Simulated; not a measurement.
# Cd2SeS: the effect of functional

Crystal: Cd2SeS.

```xyz
4
Lattice="4.2977 0.0000 0.0000 -2.1488 3.7219 0.0000 0.0000 0.0000 7.0079" Properties=species:S:1:pos:R:3 pbc="T T T"
Cd    0.0000    2.4813    0.0676
Cd    0.0000    0.0000    3.4354
Se    0.0000    2.4813    4.3851
S     0.0000    0.0000    0.8576
```

The cell comes from a database or a generator and needn't be the stable form of this composition.

Alike in all runs:

| Item | Value |
| --- | --- |
| Program | unnamed code |
| Task | band structure |
| Potentials or basis | all-electron LAPW, scalar-relativistic |
| Cutoff | 246 eV (chosen from the basis error) |
| Basis error allowed | 0.002 eV/atom |
| k mesh | 7 × 7 × 4 |
| Occupations | fermi-dirac, width 0.05 eV |
| Spin | no spin polarisation |

```tsv
functional	gap on the mesh (eV)	pressure (GPa)	largest force (eV/Å)
LDA	0.41	-4.8	0.02
PBEsol	?	?	?
r2SCAN	1.15	-1.7	0.02
```

**Question.** What does the run with functional PBEsol give?

**Answer.** gap on the mesh 0.56 eV; pressure -2.9 GPa; largest force 0.03 eV/Å.

Runs at the PBE level aren't shown here.

Wall time of the runs with 4 atoms in the input: LDA band structure, 28 s; PBEsol band structure, 30 s; r2SCAN band structure, 37 s. They ran on 2 threads of Intel Xeon Platinum 8488C (Sapphire Rapids). Each time covers all that its run computed. The hosts were shared, and the program was a development build.
